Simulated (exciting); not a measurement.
**TaW: single point with PBEsol**

Crystal: TaW.

```
CELL_PARAMETERS angstrom
1.61413 -2.30703 0.00000
1.61413 2.30703 0.00000
0.00000 0.00000 4.52140
ATOMIC_POSITIONS crystal
W 0.50000 0.50000 0.50000
Ta 0.00000 0.00000 0.00000
```

The cell comes from a database or a generator and needn't be the stable form of this composition.

```yaml
Program: exciting sodium
Task: single point
Functional: PBEsol
Potentials_or_basis: all-electron LAPW+lo, shipped species files, valence relativity iora*
rgkmax: 9
k_mesh: 10 × 10 × 6
Occupations: fermi-dirac, width 0.05 eV
Spin: no spin polarisation
gmaxvr_cutoff_of_density_and_potential: 14 1/bohr
lmaxapw_and_lmaxmat: 10
lmaxvr: 8
nempty: 18
Valence_relativity: iora*
epsengy: 1e-05 Ha
epspot: 1e-05 Ha
maxscl: 60
Muffin-tin_radii: W 2.3, Ta 2.3 bohr
```

The band gap on the k mesh is none (metal or under the smearing width). The all electrons inside the program's atomic spheres are W 71.27; Ta 70.28 (radii W 2.3, Ta 2.3 bohr).

Levels at points of the mesh, in eV from the Fermi level:
```
           k point  band 25  band 26  band 27  band 28  band 29  band 30  band 31  band 32
(0.00, 0.00, 0.00)    -2.24    -0.10     0.07     0.39     1.75     2.79     3.02     4.02
(0.50, 0.00, 0.00)    -2.13    -1.62    -1.20    -0.80     2.32     3.55     3.69     5.17
(0.50, 0.50, 0.00)    -4.46    -2.26     1.40     3.49     4.58     5.62     6.39     6.70
(0.00, 0.00, 0.50)    -1.57    -0.85    -0.60    -0.13     2.05     2.10     2.87     3.40
(0.50, 0.00, 0.50)    -2.41    -2.00     1.38     1.79     2.99     3.20     4.42     5.02
(0.50, 0.50, 0.50)    -2.63    -2.25     0.17     0.81     1.11     1.83     5.74     7.69
```

Wall time 8.2 min on 1 thread of Intel(R) Xeon(R) Processor @ 2.50GHz (Skylake/Cascade Lake), with other jobs on the host, peak memory 0.14 GiB.

Caveat: the log's total energy holds no entropy term; the free energy is that total less TS from the occupations. The run has no spin-orbit coupling, so splittings on Ta, W are missing.
